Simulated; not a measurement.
**Be3N2: Quadrupolar parameters**

The cell is a computed structure from the Materials Project (it need not be an observed phase), taken as it stands.

Space group Ia-3 (No. 206); a = 8.1275 Å.

| site | Wyckoff | site symmetry | x | y | z |
| --- | --- | --- | --- | --- | --- |
| Be | 48e | 1 | 0.3956 | 0.1353 | 0.3691 |
| N25 | 24d | 2.. | 0.7500 | 0.2288 | 0.0000 |
| N37 | 8a | .-3. | 0.0000 | 0.5000 | 0.0000 |

One atom of each set is listed; the run and its k-mesh use a cell of 40 atoms with edges of 7.04, 7.04, 7.04 Å.

Method: Kohn–Sham DFT, r2SCAN, plane waves and PAW, scalar-relativistic, 500 eV cutoff, Γ-centred 5×5×5 k-points, Fermi–Dirac smearing 0.02 eV.

Conventions: |V_zz| ≥ |V_yy| ≥ |V_xx|, η = (V_xx − V_yy)/V_zz, C_Q = eQV_zz/h.

⁹Be: I = 3/2, Q = 52.88 mb; ¹⁴N: I = 1, Q = 20.44 mb. Quadrupole moments are those of Pyykkö's year-2017 table.

Question: Which values are expected at the nuclei?

Answer: 

| site | atoms | first shell | V_xx, V_yy, V_zz (10²¹ V/m²) | η | C_Q (MHz) |
| --- | --- | --- | --- | --- | --- |
| Be | 24 | 4 N at 1.70–1.78 Å | 0.006, 0.25, -0.26 | 0.95 | -0.331 |
| N25 | 12 | 6 Be at 1.70–1.78 Å | -0.22, -0.36, 0.57 | 0.25 | 0.284 |
| N37 | 4 | 6 Be at 1.75 Å | 0.60, 0.60, -1.21 | 0.00 | -0.596 |

An axis of threefold or higher order runs through N37, so V_zz lies along it and η is zero.

Where η is near 1 the sign of V_zz means little.

Timing: the run behind this (40 atoms in its input) took 83 s on one thread of Arm Neoverse V1. The command was `dft run input.yaml --threads 1 --pin off --max-ram 2560MiB --backend cpu --events-out ev --progress --plain --runs-dir out`. The host was shared, so the time is rough. The program was a development build.
